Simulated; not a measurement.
## TiRh under changes of volume

One of the cells (14.955 Å³/atom); the others are scaled copies at fixed shape and fractional positions:

```
CELL_PARAMETERS angstrom
2.98800 0.00000 0.00000
0.00000 2.98800 0.00000
0.00000 0.00000 3.35000
ATOMIC_POSITIONS crystal
Rh 0.00000 0.00000 0.00000
Ti 0.50000 0.50000 0.50000
```

- Program: an electronic-structure code
- Functional: LDA
- Potentials or basis: built-in PAW
- Cutoff: 420 eV (not typed: the program's choice for these potentials)
- k mesh: 9 × 9 × 8
- Occupations: fermi-dirac, width 0.05 eV
- Spin: no spin polarisation

| volume (Å³/atom) | energy over the lowest point (meV/atom) | pressure (GPa) |
| --- | --- | --- |
| 14.057 | 0.00 | 0.2 |
| 14.356 | ? | ? |
| 14.656 | 15.98 | -8.3 |
| 14.955 | 35.07 | -11.9 |
| 15.254 | 60.50 | -15.1 |
| 15.553 | 91.58 | -18.0 |
| 15.852 | 127.68 | -20.5 |

**Question.** What does the run at 14.356 Å³/atom give?

**Answer.** Energy over the lowest point 4.00 meV/atom; pressure -4.3 GPa.

Worked out: A Birch-Murnaghan fit of order 3 (a polynomial in V^(-2/3)) to the other rows has its minimum at 14.07 Å³/atom with B0 = V·E''(V) = 225 GPa and B' = 4.5 at fixed shape and positions, which overstates the stiffness. It gives 3.97 meV/atom at 14.356 Å³/atom, against the run's 4.00, and -dE/dV = -4.3 GPa, against -4.3.

Energies are extrapolated to zero smearing.

Caveats: the PAW data sets come from PBE, with cores solved anew for the run's functional, which leaves a small shift of forces and pressure.

Timing: 7 timed runs behind this (LDA single point; inputs of 2 atoms) took 4.6 to 6.3 s of wall time each (median 5.5 s), on 2 threads of Intel Xeon at 2.5 GHz (Skylake/Cascade Lake). Launch command: `dft run input.yaml --threads 2 --pin off --max-ram 5632MiB --backend cpu --events-out ev --progress --plain --runs-dir out`. The hosts were shared, and the program was a development build.
